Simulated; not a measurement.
These are results of an electronic-structure code, DFT PBE, scalar-relativistic, plane waves, PAW, not measurements. Settings: cutoff 420 eV, Γ-centred meshes spaced at most about 0.3 Å⁻¹, and about 0.25 Å⁻¹ or finer for metals (2π included), Gaussian smearing. Spin is collinear in cells that carry moments; the others ran without spin or lost their moments.

All energies are static (0 K, no zero-point motion).

Two forms of CrB₂ were relaxed alike.

1. (no moments)

```
Cr B
1.0
     2.97681    0.00000    0.00000
    -1.48840    2.57799    0.00000
     0.00000    0.00000    2.93584
Cr B
1 2
Cartesian
  0.0000 0.0000 1.4679
  0.0000 1.7187 0.0000
  1.4884 0.8593 0.0000
```

2. (parallel moments up to 1.0 μB)

```
Cr B
1.0
     2.95851    0.00000    0.00000
    -1.47926    2.56215    0.00000
     0.00000    0.00000    3.02960
Cr B
1 2
Cartesian
  0.0000 0.0000 0.0000
  0.0000 1.7081 1.5148
  1.4793 0.8540 1.5148
```

Question: Which magnetic state is lower, and by how much?

Answer: Cell 2 is lower, by 15 meV/atom. The two are one arrangement of atoms in two magnetic states, so this is the energy between those states, with the strain that each brings. Cell 1 has the AlB2 type, space group P6/mmm (No. 191), 7.5 Å³/atom and no gap on its mesh; cell 2 has the AlB2 type, space group P6/mmm (No. 191), 7.7 Å³/atom and no gap. In cell 1, around Cr lie 12 B at 2.26 Å; around B lie 3 B at 1.72 Å and 6 Cr at 2.26 Å. In cell 2, Cr has 12 B at 2.28 Å; B is surrounded by 3 B at 1.71 Å and 6 Cr at 2.28 Å. Origin: cell 1, invented; cell 2, reached from a cell as deposited in COD. Shaken at random and relaxed again, cell 2 came back. Checks on cell 2: no imaginary mode on a 3×3×2 q mesh.

The k mesh leaves some 4 meV/atom of noise in the energy of each metallic cell. Another magnetic order may lie lower. Cells without such a test can be saddle points.
